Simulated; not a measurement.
**NbRu: further runs on the relaxed cell**

The task here is to estimate one member of a computed series from the others.

Computed with an electronic-structure code (DFT PBEsol, scalar-relativistic, plane waves, PAW, unless a step's input says otherwise).

2 further runs of the same task are left out: 2 set aside as unsound or not needed.

### Starting point

The structure is cubic, space group Pm-3m (No. 221). The conventional cell has a = 3.139 Å, b = 3.139 Å, c = 3.139 Å, α = 90.00°, β = 90.00°, γ = 90.00°. Around Nb (site symmetry m-3m) lie 8 Ru at 2.72 Å. Around Ru (site symmetry m-3m) lie 8 Nb at 2.72 Å.

Coordinates:

```cif
data_structure
_symmetry_space_group_name_H-M 'Pm-3m'
_symmetry_Int_Tables_number 221
_cell_length_a 3.1392
_cell_length_b 3.1392
_cell_length_c 3.1392
_cell_angle_alpha 90.000
_cell_angle_beta 90.000
_cell_angle_gamma 90.000
_cell_volume 30.94
loop_
_atom_site_label
_atom_site_type_symbol
_atom_site_symmetry_multiplicity
_atom_site_Wyckoff_symbol
_atom_site_fract_x
_atom_site_fract_y
_atom_site_fract_z
_atom_site_occupancy
Nb1 Nb 1 a 0.00000 0.00000 0.00000 1
Ru1 Ru 1 b 0.50000 0.50000 0.50000 1
```

It is the result of an earlier relaxation at this level (volume 15.47 Å³/atom; gap on the mesh: none (metal)).

The first run:

Input file input.yaml:

```yaml
crystal:
  lattice:
    - [3.1391864017, 0.0, 0.0]
    - [0.0, 3.1391864017, 0.0]
    - [0.0, 0.0, 3.1391864017]
  atoms:
    - { symbol: Nb, position: [0.0, 0.0, 0.0] }
    - { symbol: Ru, position: [0.5, 0.5, 0.5] }
basis:
  ecutwfc: 420
kpoints:
  mp_grid: { grid: [14, 14, 14] }
  band_path:
    path:
      - [[0.0, 0.0, 0.0], [0.0, 0.5, 0.0], [0.5, 0.5, 0.0], [0.0, 0.0, 0.0], [0.5, 0.5, 0.5], [0.0, 0.5, 0.0]]
      - [[0.5, 0.5, 0.5], [0.5, 0.5, 0.0]]
    npoints: 14
hamiltonian:
  xc: pbesol
scf:
  occupations: { method: gaussian, width: 0.1 }
  n_extra_bands: 6
output:
  forces: true
  stress: true
  eigenvalues: true
  populations: true
  dos: { projected: true, de: 0.02, nscf_kmesh: { grid: [21, 21, 21] } }
  bader: true
  write_density: true
  write_potential: true
  elf: true
  volumetric_format: npy
```

On the command line:

```
$ dft run input.yaml --threads 1 --pin off --max-ram 2560MiB --backend cpu --events-out ev --progress --plain --runs-dir out
```

Among the steps run: Static run: bands, density of states and charges; Volume × 0.97; Point at V/V0 = 1.03; Volume × 0.94; Volume × 1.06.

One table of the session follows, with a row left open; its other results are not shown here.

It belongs to the step «Fit of the equation of state». 

```
volume (Å³/atom)  energy above the lowest point (meV/atom)  pressure (GPa)
          14.539                                      48.6           17.92
          15.004                                      11.3            8.24
          15.468                                       0.0           -0.01
          15.932                                         ?               ?
          16.396                                      40.3          -13.04
```

Estimate the missing values for volume (Å³/atom) = 15.932.

Worked estimate for «energy above the lowest point (meV/atom)». A straight line through the neighbours (15.468, 0.0) and (16.396, 40.3) gives 0.0 + (40.3 − 0.0) × (15.932 − 15.468) / (16.396 − 15.468) = 20.1; a parabola fitted to 3 rows on both sides gives 9.7.

The run gave: energy above the lowest point (meV/atom): 10.7; pressure (GPa): -7.04. In «energy above the lowest point (meV/atom)» the line misses by +9.4 and the parabola by -1.0.

Wall time of the runs with 2 atoms in the input, where recorded: PBEsol single point (5 runs), 10 to 72 s each; PBEsol cell relaxation, 51 s. They ran on one thread of Intel Xeon at 2.5 GHz (Skylake/Cascade Lake). The times give a sense of scale, and aren't a controlled comparison. The hosts were shared, and the program was a development build.
